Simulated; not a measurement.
**Calculated electric field gradients for Ga2P3H3O9**

The cell is a Materials Project structure (computed, not necessarily an observed phase), atoms as given.

```
Ga H P O
1.0
     8.06471    0.00000    0.00000
    -4.03236    6.98425    0.00000
     0.00000    0.00000    7.36138
Ga H P O
4 6 6 18
Direct
  0.66667 0.33333 0.04939
  0.33333 0.66667 0.54939
  0.33333 0.66667 0.95061
  0.66667 0.33333 0.45061
  0.83925 0.02101 0.25000
  0.81824 0.83925 0.75000
  0.02101 0.18176 0.75000
  0.97899 0.81824 0.25000
  0.18176 0.16075 0.25000
  0.16075 0.97899 0.75000
  0.31057 0.35858 0.25000
  0.95199 0.31057 0.75000
  0.35858 0.04801 0.75000
  0.64142 0.95199 0.25000
  0.04801 0.68943 0.25000
  0.68943 0.64142 0.75000
  0.51731 0.38659 0.25000
  0.13073 0.51731 0.75000
  0.38659 0.86928 0.75000
  0.61341 0.13073 0.25000
  0.72905 0.56617 0.57468
  0.16287 0.72905 0.07468
  0.56617 0.83713 0.07468
  0.43383 0.16287 0.57468
  0.83713 0.27095 0.57468
  0.27095 0.43383 0.07468
  0.27095 0.43383 0.42532
  0.83713 0.27095 0.92532
  0.43383 0.16287 0.92532
  0.56617 0.83713 0.42532
  0.16287 0.72905 0.42532
  0.72905 0.56617 0.92532
  0.48269 0.61341 0.75000
  0.86928 0.48269 0.25000
```

Sites (sets of like atoms) are named by element and the number of their first atom in this list.

Level of theory: DFT, r2SCAN, plane waves and PAW, scalar-relativistic, 500 eV cutoff, Γ-centred 4×4×4 k-points, Fermi–Dirac smearing 0.02 eV.

C_Q = eQV_zz/h, which is 24.18 MHz for Q = 1 b and V_zz = 10²¹ V/m²; η = (V_xx − V_yy)/V_zz. Directions are in the Cartesian axes of the cell vectors above, for the atom listed; none is given where the gradient is under 0.02 or η is above 0.95.

| site | first atom | first shell | V_zz (10²¹ V/m²) | η | direction of V_zz (x, y, z) |
| --- | --- | --- | --- | --- | --- |
| Ga | 1 | 6 O at 1.92–2.08 Å | 0.97 | 0.00 | 0.00 0.00 1.00 |
| H | 5 | 1 P at 1.40 Å; also 2 O at 2.33 Å | 1.70 | 0.00 | 0.94 0.34 0.00 |
| P | 11 | 1 H at 1.40 Å, 3 O at 1.53–1.57 Å | -3.04 | 0.42 | -0.01 1.00 0.00 |
| O17 | 17 | 1 P at 1.57 Å, 2 Ga at 2.08 Å | 9.65 | 0.72 | 1.00 0.02 0.00 |
| O21 | 21 | 1 P at 1.53 Å, 1 Ga at 1.92 Å, angle 142° | 10.90 | 0.32 | -0.38 0.53 0.76 |

An axis of threefold or higher order runs through Ga, so V_zz lies along it and η is zero. At H V_zz points along its bond to P (within 1°). At P V_zz points along its shortest bond, to H (within 11°). At O17 V_zz points along its shortest bond, to P (within 7°).

At this cell the r2SCAN pressure is -5 GPa, so with r2SCAN the cell would shrink if it were relaxed. The entry's cell may itself be off. The largest force is 0.3 eV/Å, so the atoms aren't at the calculated equilibrium and relaxing them would move these values.

Cost: the run behind this (34 atoms in its input) needed 2.4 min of wall time on one thread of Intel Xeon Platinum 8259CL (Skylake/Cascade Lake). The command was `dft run input.yaml --threads 1 --pin off --max-ram 2560MiB --backend cpu --events-out ev --progress --plain --runs-dir out`. The host was shared with other jobs. The program was a development build.
